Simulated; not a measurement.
# RuF6: single points about a listed cell, part 2 of 2

A set of self-consistent runs on RuF6 under further strains and shifts, distortions that keep the symmetry, to map its energy surface near the listed cell.

DFT PBEsol, scalar-relativistic, plane waves, PAW. The steps go on from the part before.

**5. A change within the space group**

What differs from the listed cell: strain xx, yy, zz, yz, xz, xy = -2.6, -2.6, -2.6, +0.0, +0.0, +0.0 %; atoms moved by 0.10 Å root mean square, at most 0.11 Å.

Contents of input.yaml:

```yaml
crystal:
  lattice:
    - [-3.0547195067, 3.0547195067, 3.0547195067]
    - [3.0547195067, -3.0547195067, 3.0547195067]
    - [3.0547195067, 3.0547195067, -3.0547195067]
  atoms:
    - { symbol: Ru, position: [0.0, 0.0, 0.0], spin: 1.06 }
    - { symbol: F, position: [0.0, 0.3087636961, 0.3087636961] }
    - { symbol: F, position: [0.0, 0.6912363039, 0.6912363039] }
    - { symbol: F, position: [0.3087636961, 0.0, 0.3087636961] }
    - { symbol: F, position: [0.6912363039, 0.0, 0.6912363039] }
    - { symbol: F, position: [0.3087636961, 0.3087636961, 0.0] }
    - { symbol: F, position: [0.6912363039, 0.6912363039, 0.0] }
basis:
  ecutwfc: 420
kpoints:
  mp_grid: { grid: [8, 8, 8] }
hamiltonian:
  xc: pbesol
scf:
  occupations: { method: gaussian, width: 0.1 }
output:
  forces: true
  stress: true
  eigenvalues: true
  populations: true
magnetization:
  spin_polarized: true
```

On the command line:

```sh
dft run input.yaml --threads 1 --pin off --max-ram 2560MiB --backend cpu --events-out ev --progress --plain --runs-dir out
```

Standard output:

```text
Warning: RAYON_NUM_THREADS=1 ignored (pool sized by the plan → 1); use --threads N
Engine: dft, x86_64-unknown-linux-gnu
Pseudopotentials: kind: paw
Pseudopotential: Ru, paw, valence charge 16, recommended cutoff 420 eV (normal), Ru.paw
Pseudopotential: F, paw, valence charge 7, recommended cutoff 420 eV (normal), F.paw
Functional definition: PBEsol
  exchange = pbesol_x
  correlation = pbesol_c
Crystal: 7 atoms, lattice volume = 114.018 Å³
Basis set: ecut = 420 eV, 2243 PW (Γ), exchange–correlation on 72×72×72 points (8 copies of the dense FFT grid, shifted against one another)
Bands: 37, of which v1, the nominal top of the filled ones, is band 29 counted from 1 (28 counted from 0)
Symmetry: 48 space group operations
Space group: Im-3m (ITA 229), of the structure as read, at distance tolerance 4.8e-5 Å
Magnetic group: BNS 229.140 (UNI 1642), of the structure as read, at distance tolerance 4.8e-5 Å
k-points: 29 of 512
Non-local potential: Ru, projectors of the file, l = 0: 3, l = 1: 2, l = 2: 2, l = 3: 1
Non-local potential: F, projectors of the file, l = 0: 2, l = 1: 2, l = 2: 1
PAW form: soft (Blöchl's): semilocal exchange-correlation on the pseudo side does not see the compensation charge
PAW frozen core: Ru, regenerated for the run's functional, and the local potential with it (the file was generated under x = pbe(κ = 0.804, μ = 0.2195149727645171), c = pbe(β = 0.06672455060314922))
PAW frozen core: F, regenerated for the run's functional, and the local potential with it (the file was generated under x = pbe(κ = 0.804, μ = 0.2195149727645171), c = pbe(β = 0.06672455060314922))
PAW one-centre angular grid: Ru, 590 points (default); XC on 64 Gauss nodes
PAW one-centre angular grid: F, 110 points (default); XC on 64 Gauss nodes
Initial density: superposition of atomic densities (chi_scale 0.1, normalization cell, long waves kept (reshape's long-wave potential 0.08 eV rms))
Starting moments: Σ|m| = 1.06 μB on 1 of 7 sites
Initial wavefunctions: pseudopotential atomic-orbital guess
Functional: x = pbesol(κ = 0.804, μ = 0.12345679012345678), c = pbesol(β = 0.046)
iter 1 solved again at ethr=1.61e-3 eV; its pass at ethr=3.10e-3 eV (dr2=9.31e-1 eV) is discarded
SCF iter   1: F=—  HF=-10612.565779 eV  |F-HF|=—  |Δ(HF+E_count)|=         —  Δρ=3.29e-2 (↑3.29e-2 ↓3.06e-2)  dr2=9.51e-1  dr2_m=4.04e-1  M=2.000 μB ∫|m|=2.020 μB  β_m=0.30  ethr=1.61e-3  ⟨swp⟩=1.2  Hψ=11083  notcnv=0
Mixer restart at iter 1: flushing history
preconditioner: auto → none  [metal: Δε(μ)=0.004 eV  Ē_g=14.202 eV  σ=0.100 eV  W_gap=0.02  n_scr=18 (ndim 8)  ℏωp=24.6 eV  f_vac=0.309  D(μ)=9.30/eV (n_scr^D=86)  sad-step TF]
SCF iter   2: F=—  HF=-10612.553978 eV  |F-HF|=—  |Δ(HF+E_count)|=   1.18e-2  Δρ=2.23e-2 (↑2.23e-2 ↓2.02e-2)  dr2=3.03e-1  dr2_m=2.20e-1  M=2.000 μB ∫|m|=2.023 μB  β_m=0.53  ethr=1.61e-3  ⟨swp⟩=2.0  Hψ=2579  notcnv=0
SCF iter   3: F=—  HF=-10612.972084 eV  |F-HF|=—  |Δ(HF+E_count)|=   4.18e-1  Δρ=9.27e-3 (↑9.27e-3 ↓8.45e-3)  dr2=1.17e-1  dr2_m=2.92e-2  M=2.000 μB ∫|m|=2.040 μB  β_m=0.53  ethr=5.23e-4  ⟨swp⟩=2.0  Hψ=4577  notcnv=0  defer=150
SCF iter   4: F=—  HF=-10613.020839 eV  |F-HF|=—  |Δ(HF+E_count)|=         —  Δρ=1.54e-3 (↑8.10e-4 ↓1.54e-3)  dr2=7.40e-3  dr2_m=4.46e-4  M=2.000 μB ∫|m|=2.054 μB  β_m=0.53  ethr=2.02e-4  ⟨swp⟩=2.5  Hψ=4119  notcnv=0  defer=150
Mixer restart at iter 4: flushing history
SCF iter   5: F=—  HF=-10613.025042 eV  |F-HF|=—  |Δ(HF+E_count)|=   4.20e-3  Δρ=1.03e-3 (↑1.03e-3 ↓8.86e-4)  dr2=3.86e-3  dr2_m=7.43e-5  M=2.000 μB ∫|m|=2.055 μB  β_m=0.44  ethr=1.28e-5  ⟨swp⟩=2.0  Hψ=4031  notcnv=0  defer=150
SCF iter   6: F=—  HF=-10613.024388 eV  |F-HF|=—  |Δ(HF+E_count)|=   6.54e-4  Δρ=4.45e-4 (↑2.76e-4 ↓4.45e-4)  dr2=2.74e-4  dr2_m=8.05e-5  M=2.000 μB ∫|m|=2.055 μB  β_m=0.58  ethr=6.65e-6  ⟨swp⟩=2.5  Hψ=3544  notcnv=0  defer=150
SCF iter   7: F=—  HF=-10613.025063 eV  |F-HF|=—  |Δ(HF+E_count)|=   6.75e-4  Δρ=1.16e-4 (↑6.22e-5 ↓1.16e-4)  dr2=1.83e-5  dr2_m=5.64e-6  M=2.000 μB ∫|m|=2.056 μB  β_m=0.56  ethr=4.73e-7  ⟨swp⟩=2.4  Hψ=4120  notcnv=0  defer=150
SCF iter   8: F=—  HF=-10613.025144 eV  |F-HF|=—  |Δ(HF+E_count)|=   8.10e-5  Δρ=1.82e-5 (↑1.82e-5 ↓1.59e-5)  dr2=9.69e-8  dr2_m=1.91e-7  M=2.000 μB ∫|m|=2.056 μB  β_m=0.68  ethr=3.16e-8  ⟨swp⟩=2.0  Hψ=3852  notcnv=0  defer=150
SCF iter   9: F=—  HF=-10613.025144 eV  |F-HF|=—  |Δ(HF+E_count)|=   1.58e-7  Δρ=3.53e-6 (↑2.06e-6 ↓3.53e-6)  dr2=1.34e-8  dr2_m=3.27e-9  M=2.000 μB ∫|m|=2.056 μB  β_m=0.67  ethr=1.67e-10  ⟨swp⟩=2.0  Hψ=3823  notcnv=0  defer=150
SCF iter  10: F=-10613.025144 eV  HF=-10613.025144 eV  |F-HF|=3.78e-10  |Δ(HF+E_count)|=   9.44e-9  Δρ=4.18e-7 (↑4.18e-7 ↓3.61e-7)  dr2=6.11e-10  dr2_m=4.59e-11  M=2.000 μB ∫|m|=2.056 μB  ethr=2.31e-11  ⟨swp⟩=7.1  Hψ=7824  notcnv=0
SCF 1 converged in 10 iterations: F = -10613.025144 eV  dr2 = 6.11e-10
SCF converged after 10 iterations
Magnetization: 2.0000 μB (30.0000 up, 28.0000 down)
Absolute magnetization: 2.0598 μB (∫|ρ↑−ρ↓|, with the PAW one-centre terms)
Spin contamination: 0.0130 ħ² per cell (⟨S²⟩ above its minimum at these occupations)
Per-site moments (μB) at R_I (Å): [(1.0120293313747823, 0.7781288504859051), (0.09463092498512357, 0.7781288504859051), (0.0946309249851235, 0.7781288504859051), (0.09463092498512367, 0.7781288504859051), (0.0946309249851235, 0.7781288504859051), (0.09463092498512354, 0.7781288504859051), (0.09463092498512352, 0.7781288504859051)]
Free energy (F): -10613.025144 eV
Harris-Foulkes:  -10613.025144 eV  (|F-HF|=3.78e-10)
Internal energy: -10612.975599 eV  (E = F + TS)
E sigma→0 (E₀):  -10613.000371 eV
Entropy (-TS):   -0.049545 eV (-7.078 meV/atom)
Fermi energy:    -0.248178 eV
--- Per-component energies (eV) ---
  E_band       = -807.771599
  E_kinetic    = 1720.108625
  E_local      = -7240.526496  (includes V_loc(G=0)·N_el)
  E_nonlocal   = 781.428656
  E_hartree    = 2684.488136
  E_xc         = -649.613546
  E_vxc        = -831.408283  (∫ρ·V_xc dr)
  E_paw        = -4553.419739  (= ΣΔE_a)
  E_vpaw       = -606.360700  (= ΣTr[D̂ρ^β])
  E_aug_tail   = 0.011515  (compensation charges beyond the density's cutoff)
  E_ewald      = -3355.960700
  E_core_change = 0.507952  (= ΣΔE_core)
  E_smearing   = -0.049545  (= −TS)
  E_closure    = -0.000000  (closes the sum)
  Σ components = -10613.025144   (vs F -10613.025144, Δ=0.00e0)
--- Forces (eV/Å), atoms counted from 1 ---
  atom   1  Ru    -0.00000000     0.00000000    -0.00000000
  atom   2  F     -1.91057982    -0.00000000    -0.00000000
  atom   3  F      1.91057982     0.00000000     0.00000000
  atom   4  F      0.00000000    -1.91057982    -0.00000000
  atom   5  F     -0.00000000     1.91057982     0.00000000
  atom   6  F     -0.00000000    -0.00000000    -1.91057982
  atom   7  F      0.00000000     0.00000000     1.91057982
  max |Σ_I F_I| component: 6.66e-16 eV/Å
--- Stress (GPa, compression-positive) ---
       -7.059088      -0.000000       0.000000
       -0.000000      -7.059088       0.000000
        0.000000      -0.000000      -7.059088
  P = ⅓ Tr σ = -7.0591 GPa (-70.591 kbar)
--- Band table (eV; the first three rows and the last of 58) ---
  k-point 0 ↑: bands = ["-75.6171", "-45.5406", "-45.5406", "-45.5406", "-22.2709", "-21.9833", "-21.9833", "-21.3494", "-21.3494", "-21.3494", "-6.7127", "-6.7127", "-5.4486", "-5.4216", "-5.4216", "-5.4216", "-3.1494", "-3.1494", "-3.1494", "-2.9405", "-2.9405", "-2.9405", "-2.1758", "-2.1758", "-2.1758", "-1.8999", "-1.8999", "-1.8999", "-0.2154", "-0.2154", "-0.2154", "2.9641", "2.9641", "7.2317", "13.8842", "13.8842", "13.8842"]
  k-point 1 ↑: bands = ["-75.6171", "-45.5406", "-45.5406", "-45.5406", "-22.2500", "-21.9778", "-21.9621", "-21.3809", "-21.3747", "-21.3497", "-6.6866", "-6.6210", "-5.4421", "-5.4344", "-5.4066", "-5.3757", "-3.2231", "-3.2136", "-3.1473", "-2.9111", "-2.8808", "-2.8786", "-2.3053", "-2.2904", "-2.1779", "-1.9310", "-1.9191", "-1.9153", "-0.2409", "-0.2396", "-0.2110", "3.0048", "3.0961", "7.4161", "13.0794", "13.3350", "13.6186"]
  k-point 2 ↑: bands = ["-75.6171", "-45.5407", "-45.5406", "-45.5406", "-22.1976", "-21.9554", "-21.9016", "-21.4676", "-21.4450", "-21.3504", "-6.6303", "-6.3672", "-5.4898", "-5.4599", "-5.3702", "-5.1511", "-3.4949", "-3.4107", "-3.1417", "-2.8300", "-2.7634", "-2.7266", "-2.5766", "-2.4826", "-2.1817", "-2.0219", "-1.9700", "-1.9654", "-0.3062", "-0.3049", "-0.2002", "3.0955", "3.3937", "7.9392", "11.9458", "12.7107", "13.3069"]
  k-point 28 ↓: bands = ["-74.5298", "-44.4194", "-44.4194", "-44.4194", "-22.0102", "-21.8437", "-21.8437", "-21.1692", "-21.1692", "-21.1692", "-6.4937", "-6.4937", "-5.2082", "-4.6912", "-4.6912", "-4.6912", "-3.3270", "-3.3270", "-3.3270", "-2.2707", "-2.2707", "-2.2707", "-2.2232", "-2.2232", "-2.2232", "-1.7083", "-1.7083", "-1.7083", "0.7036", "0.7036", "0.7036", "3.3907", "3.3907", "11.4374", "11.4374", "11.4374", "12.1127"]
--- Löwdin populations: 7 sites ---
  site symbol       q [e]    m [muB]
     0     Ru     14.0142     1.2436
     1      F      7.2896     0.1188
     2      F      7.2896     0.1188
     3      F      7.2896     0.1188
     4      F      7.2896     0.1188
     5      F      7.2896     0.1188
     6      F      7.2896     0.1188
  spilling = 0.004275 (of n_electrons = 58.000000)
```

Run time: 12 s. Hardware: 1 thread of an x86-64 CPU, shared host; peak memory 0.56 GiB.

By site:

```tsv
atom	moment in the atom's sphere (μB)	Löwdin electrons
Ru1	1.01	14.01
F2	0.09	7.29
F3	0.09	7.29
F4	0.09	7.29
F5	0.09	7.29
F6	0.09	7.29
F7	0.09	7.29
```

The Löwdin counts miss 0.25 of the 58 electrons, which the atomic orbitals do not span, so they are no charges.

**6. Summary of results**

This closing draws on all 2 parts.

```
step                                  case  energy (meV/atom)  pressure (GPa)  largest force (eV/Å)  gap on the mesh (eV)
                  listed cell, run earlier                  0             0.0                  0.17                  0.00
   2  a distortion that keeps the symmetry            +1672.2            77.1                 19.14                  0.00
   4       a change within the space group             +175.6           -12.6                  2.89                  0.00
   5       a change within the space group              +65.7            -7.1                  1.91                  0.00
```

Energies are counted from the listed cell, with the smearing taken to zero. A gap of 0.00 means none on the mesh at this level.

In words: The listed cell carries 0.0 GPa and forces up to 0.17 eV/Å at this level, so it is not this functional's equilibrium. The comparable points lie above the listed cell. The costliest is step 2, at 1672 meV/atom. Among the distorted cells of the listed formula and level the largest force, 19.14 eV/Å, comes in step 2, shared by 6 atoms. The distorted cells of the listed formula and level show no gap on the mesh. Where forces pass 15 eV/Å atoms stand far too close, the PAW spheres overlap strongly and those numbers are rough.
